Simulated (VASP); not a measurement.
AgBiSCl2:

```xyz
10
Lattice="1.9855 -6.8560 0.0000 1.9855 6.8560 0.0000 0.0000 0.0000 8.8240" Properties=species:S:1:pos:R:3 pbc="T T T"
Ag    0.0000    0.0000    4.4120
Ag    0.0000    0.0000    0.0000
Bi    1.9855   -2.8587    2.2060
Bi    1.9855    2.8587    6.6180
S     1.9855    5.7457    2.2060
S     1.9855   -5.7457    6.6180
Cl    1.9855   -2.1421    4.9604
Cl    1.9855    2.1421    0.5484
Cl    1.9855    2.1421    3.8636
Cl    1.9855   -2.1421    8.2756
```

| Item | Value |
| --- | --- |
| Program | VASP 6.6.1 |
| Task | relaxation of cell and atoms |
| Functional | PBEsol |
| Potentials or basis | VASP PAW PBE potentials, release 64 (Ag, Bi_d, S, Cl) |
| Cutoff | 600 eV |
| k mesh | 8 × 8 × 4 |
| Occupations | gaussian, width 0.03 eV |
| Spin | no spin polarisation |

At the start: pressure -1.5 GPa; volume 24.02 Å³/atom.

How do energy, volume and symmetry change on relaxing?

Over 15 steps the energy falls by 8.9 meV/atom and the volume is 23.27 Å³/atom (-3.1 %); space group Cmcm (No. 63, to 0.05 Å).

Step by step:
| step | energy change (eV) | largest force (eV/Å) | pressure (GPa) | volume (Å³) |
| --- | --- | --- | --- | --- |
| 1 | 0.0000 | 0.3989 | -1.46 | 240.23 |
| 2 | -0.0739 | 0.2473 | 0.39 | 232.68 |
| 3 | -0.0740 | 0.2486 | 0.38 | 232.74 |
| 4 | -0.0815 | 0.0852 | -0.07 | 233.82 |
| 5 | -0.0815 | 0.0849 | -0.10 | 233.88 |
| 6 | -0.0840 | 0.0660 | -0.08 | 233.57 |
| 7 | -0.0880 | 0.0331 | -0.02 | 232.65 |
| 8 | -0.0881 | 0.0258 | 0.02 | 232.42 |
| 9 | -0.0881 | 0.0268 | 0.01 | 232.45 |
| 10 | -0.0885 | 0.0258 | 0.02 | 232.49 |
| 11 | -0.0887 | 0.0244 | 0.05 | 232.55 |
| 12 | -0.0888 | 0.0071 | -0.09 | 233.08 |
| 13 | -0.0888 | 0.0110 | -0.03 | 232.83 |
| 14 | -0.0888 | 0.0123 | 0.02 | 232.70 |
| 15 | -0.0889 | 0.0072 | 0.00 | 232.75 |

Final structure:
```
Ag Bi S Cl
1.0
     1.99107   -6.79151    0.00000
     1.99107    6.79151    0.00000
     0.00000    0.00000    8.60603
Ag Bi S Cl
2 2 2 4
Direct
  0.00000 0.00000 0.50000
  0.00000 0.00000 0.00000
  0.71271 0.28729 0.25000
  0.28729 0.71271 0.75000
  0.08030 0.91970 0.25000
  0.91970 0.08030 0.75000
  0.65770 0.34230 0.56415
  0.34230 0.65770 0.06415
  0.34230 0.65770 0.43585
  0.65770 0.34230 0.93585
```

Caveat: the PAW data sets were made with another functional, which shifts forces and pressure a little.

The PBEsol cell relaxation behind this (10 atoms in its input) took 44 min of wall time on 4 MPI ranks of Intel Xeon 6975P-C (Granite Rapids). The command was `mpirun -np 4 vasp_std > vasp.out`. The host was shared, so the time is rough.
